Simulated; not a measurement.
## TiO: a faulty run and its cure

The input below was meant for crystalline TiO, with r2SCAN, plane waves and PAW.

```yaml
crystal:
  lattice:
    - [2.8516080131, 0.0, 0.0]
    - [-1.4258040066, 2.469564981, 0.0]
    - [0.0, 0.0, 5.567503]
  atoms:
    - { symbol: Ti, position: [0.0, 1.6464, 1.3919] }
    - { symbol: Ti, position: [1.4258, 0.8232, 4.1756] }
    - { symbol: O, position: [0.0, 0.0, 0.0] }
    - { symbol: O, position: [0.0, 0.0, 2.7838] }
basis:
  ecutwfc: 500
kpoints:
  mp_grid: { grid: [12, 12, 4] }
hamiltonian:
  xc: r2scan
scf:
  occupations: { method: gaussian, width: 0.1 }
  max_iter: 59
output:
  forces: true
  stress: true
  eigenvalues: true
```

Command:

```bash
dft run input.yaml --threads 1 --pin off --max-ram 2560MiB --backend cpu --events-out ev --progress --plain --runs-dir out
```

Output, shortened (HF is the Harris–Foulkes energy, dr2 the density residual in eV):

```text
Pseudopotential: O, paw, valence charge 6, recommended cutoff 500 eV (meta_gga)
Crystal: 4 atoms, lattice volume = 39.208 Å³
Basis set: ecut = 500 eV, 1005 PW (Γ), exchange–correlation on 96×96×180 points (64 copies of the dense FFT grid, shifted against one another)
Bands: 22, of which v1, the nominal top of the filled ones, is band 18 counted from 1 (17 counted from 0)
Symmetry: 1 space group operations
Space group: P1 (ITA 1), of the structure as read, at distance tolerance 3.4e-5 Å
k-points: 292 of 576 (time reversal used)
PAW frozen core: Ti, regenerated for the run's functional (the file was generated under x = pbe(κ = 0.804, μ = 0.2195), c = pbe(β = 0.0667))
PAW frozen core: O, regenerated for the run's functional (the file was generated under x = pbe(κ = 0.804, μ = 0.2195), c = pbe(β = 0.0667))
Initial density: superposition of atomic densities, corrected by the library's trained network
SCF iter   1: HF=-6133.796547 eV  Δρ=4.58e-2  dr2=1.16e0  dr2_τ=8.44e-1
SCF iter   2: HF=-6134.000530 eV  Δρ=2.37e-2  dr2=1.66e-1  dr2_τ=3.00e-2
SCF iter   3: HF=-6134.005924 eV  Δρ=1.21e-2  dr2=7.49e-2  dr2_τ=2.68e-3
SCF iter   4: HF=-6134.007097 eV  Δρ=3.25e-3  dr2=5.02e-3  dr2_τ=2.81e-4
   ...
SCF iter   9: HF=-6134.007566 eV  Δρ=6.59e-5  dr2=3.08e-6  dr2_τ=1.58e-7
SCF iter  10: HF=-6134.007566 eV  Δρ=1.80e-5  dr2=1.39e-7  dr2_τ=7.20e-9
SCF iter  11: F=-6134.007566 eV  HF=-6134.007566 eV  Δρ=4.95e-6  dr2=1.02e-8  dr2_τ=1.03e-9
SCF 1 converged in 11 iterations: F = -6134.007566 eV  dr2 = 1.02e-8
SCF converged after 11 iterations
Free energy (F): -6134.007566 eV
E sigma→0 (E₀):  -6133.999785 eV
Entropy (-TS):   -0.015562 eV (-3.891 meV/atom)
Fermi energy:    14.979928 eV
--- Forces (eV/Å), atoms counted from 1 ---
  atom   1  Ti    -9.50974062    -2.96021342    22.24766272
  atom   2  Ti     7.76783132    -0.38476557   -13.18882435
  atom   3  O      1.41842774     3.81294702     2.56811359
  atom   4  O      0.32349710    -0.46794986   -11.62735756
--- Stress (GPa, compression-positive) ---
      125.635571      16.576457     -54.336931
       16.576456      47.899838     -27.304752
      -54.336931     -27.304750     174.759674
  P = ⅓ Tr σ = 116.0984 GPa (1160.984 kbar)
```

**Question.** What is the cause?
A. Cartesian positions typed as fractional ones
B. Too few SCF iterations allowed
C. Plain mixing at a large step in a long cell
D. A smearing that washes the moments out
E. Starting moments without spin polarisation

**Answer.** A. The positions, taken modulo the cell, no longer form the crystal. The cure is fractional positions.

The change to the input (which also takes the mesh and iteration limit of the reference run):

```diff
 crystal:
   atoms:
-    - { symbol: Ti, position: [0.0, 1.6464, 1.3919] }
-    - { symbol: Ti, position: [1.4258, 0.8232, 4.1756] }
+    - { symbol: Ti, position: [0.33333333, 0.66666667, 0.25] }
+    - { symbol: Ti, position: [0.66666667, 0.33333333, 0.75] }
-    - { symbol: O, position: [0.0, 0.0, 2.7838] }
+    - { symbol: O, position: [0.0, 0.0, 0.5] }
 kpoints:
-  mp_grid: { grid: [12, 12, 4] }
+  mp_grid: { grid: [18, 18, 8] }
 scf:
-  max_iter: 59
```

Result of the mended run: a pressure of -5.33 GPa, no gap. The faulty run's energy lay 4.37 eV per atom higher.

The mended run took 22 s on 1 thread of Arm Neoverse V2, on a shared host, peak memory 0.53 GiB.

This form isn't the usual stable structure of the compound.